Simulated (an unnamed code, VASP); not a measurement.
# Two plane-wave programs on LaH3

File INCAR:

```
SYSTEM = LaH3
PREC = Accurate ; ENCUT = 520
EDIFF = 1E-7 ; ISMEAR = -1
SIGMA = 0.05 ; LREAL = .False.
LASPH = .True. ; NELM = 100
ALGO = Normal ; ISIF = 2
LWAVE = .False. ; LCHARG = .False.
GGA = PE ; NBANDS = 15
```

KPOINTS

```
regular mesh
0
Gamma
  8 8 8
  0 0 0
```

The input POSCAR:

```
LaH3
1.0
    0.0000000000      2.7295965614      2.7295965614
    2.7295965614      0.0000000000      2.7295965614
    2.7295965614      2.7295965614      0.0000000000
La H
1 3
Direct
    0.0000000000      0.0000000000      0.0000000000
    0.2500000000      0.2500000000      0.2500000000
    0.7500000000      0.7500000000      0.7500000000
    0.5000000000      0.5000000000      0.5000000000
```

input.yaml

```yaml
crystal:
  lattice:
    - [0.0, 2.7295965614, 2.7295965614]
    - [2.7295965614, 0.0, 2.7295965614]
    - [2.7295965614, 2.7295965614, 0.0]
  atoms:
    - { symbol: La, position: [0.0, 0.0, 0.0] }
    - { symbol: H, position: [0.25, 0.25, 0.25] }
    - { symbol: H, position: [0.75, 0.75, 0.75] }
    - { symbol: H, position: [0.5, 0.5, 0.5] }
hamiltonian:
  xc: pbe
  pseudopotentials: { kind: paw }
kpoints:
  mp_grid: { grid: [8, 8, 8] }
scf:
  occupations: { method: fermi_dirac, width: 0.05 }
output:
  forces: true
  stress: true
  eigenvalues: true
  write_density: true
  write_potential: true
  elf: true
  volumetric_format: npy
```

Change from the starting cell: volume scaled by 0.94.

Alike in both runs: task single point; functional PBE; k mesh 8 × 8 × 8; occupations fermi-dirac, width 0.05 eV; no spin polarisation.

|  | VASP | unnamed code |
| --- | --- | --- |
| version | VASP 6.6.1 | unnamed code |
| potentials or method | VASP PAW PBE potentials, release 64 (La, H) | unnamed-code PAW |
| plane-wave cutoff (eV) | 520 | 420 |
| valence electrons in the cell | 14 | 14 |

|  | VASP | unnamed code | unnamed code less VASP |
| --- | --- | --- | --- |
| gap on the k mesh at the Fermi level (eV) | none | none | - |
| pressure (GPa) | 5.0 | 5.3 | +0.28 |

A gap of «none» marks a metal or a gap that the smearing closes. The functional is the same, so the differences come from potentials, cutoffs and numerics.

Spin-orbit coupling is left out, which matters for the levels of La.

How long it took:

|  | VASP | unnamed code |
| --- | --- | --- |
| wall time | not given | 0.9 s |
| run on | 1 core | 2 threads |
| processor | AMD EPYC 7R43 (Zen 3) | Arm Neoverse V1 |
| launch command | `mpirun -np 1 vasp_std > vasp.out` | `dft run input.yaml --threads 2 --pin off --max-ram 5120MiB --backend cpu --events-out ev --progress --plain --runs-dir out` |

Each run was timed once on a shared host, so it is rough. A run may also have computed things that aren't shown. The unnamed code was a development build. These times show the scale of the cost.
